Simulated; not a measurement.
SnO₂ in the rutile structure, relaxed with r2SCAN. The symmetry is P4_2/mnm (No. 136, tetragonal); conventional cell a = 4.761 Å, c = 3.200 Å, 12.09 Å³ an atom. Sn has 6 O at 2.06–2.07 Å; O has 3 Sn at 2.06–2.07 Å.

```
Sn O
1.0
     4.76058    0.00000    0.00000
     0.00000    4.76058    0.00000
     0.00000    0.00000    3.20008
Sn O
2 4
Cartesian
  0.0000 0.0000 0.0000
  2.3803 2.3803 1.6000
  1.4562 1.4562 0.0000
  0.9241 3.8364 1.6000
  3.8364 0.9241 1.6000
  3.3044 3.3044 0.0000
```

The questions ask for values computed with an electronic-structure code on this geometry. (Simulation; no magnetic order is allowed.)

Given (6×6×8 mesh): With PBE the gap is 1.10 eV and direct, at Γ.

(1) Estimate the gap with PBE+SOC on 6×6×8.

(2) What does r2SCAN give for the gap (6×6×8 mesh)?

(3) How strongly does the crystal screen a field with clamped ions (r2SCAN)?

(4) What do these levels agree on?

(5) How do these values compare with experiment?

## Answers

(1) The PBE+SOC gap is direct at Γ: 1.10 eV. The gap differs by 0.00 eV from PBE's.

(2) With r2SCAN the gap is 1.77 eV and direct, at Γ. The gap differs by +0.67 eV from PBE's.

(3) ε∞: 4.00 along x and y, 4.35 along z. Born charges, averaged over directions: Sn +4.27, O -2.14 e.

(4) Spin-orbit coupling moves the least or the direct gap by up to 0.01 eV, so it can be left out where a tenth of an eV counts. All these functionals give a gap of the same kind, direct.

(5)
Set against measured values:
- Gap, measured 3.6 eV: PBE 1.10 (-2.50), PBE+SOC 1.10 (-2.50), r2SCAN 1.77 (-1.83) eV. Source: 3.6 eV (experimental gap quoted from earlier work; literature value quoted in passing in the paper's theory part; sample, method and temperature not given; quoted in “Study on the Photocatalytic Properties of Flower-Shaped SnO₂”, 2022, pmc:9565917).
Measured gaps include zero-point and thermal shifts, optical ones also the exciton binding, and spin-orbit coupling, which only the levels marked +SOC hold. Reports marked as nanostructured, strained, doped, implanted or mixed samples, and transport gaps, were set aside.

Set aside, since their points miss a band edge that the other levels read or their mesh is too coarse: HSE06, PBE0.

Timing: 6 timed runs behind this (inputs of 6 atoms) needed 3.6 to 63 s of wall time each (median 16 s), on 2 threads of AMD EPYC 7R13 (Zen 3), plus one NVIDIA H100 GPU for one of the runs. Of these: PBE band structure, 3.6 s on 2 threads; r2SCAN single point, 5.3 s on 2 threads; PBE relaxation, 12 s on 2 threads; r2SCAN relaxation, 20 s on 2 threads. The times give a sense of scale, and aren't a controlled comparison. The hosts were shared, so the times are rough. The program was a development build.
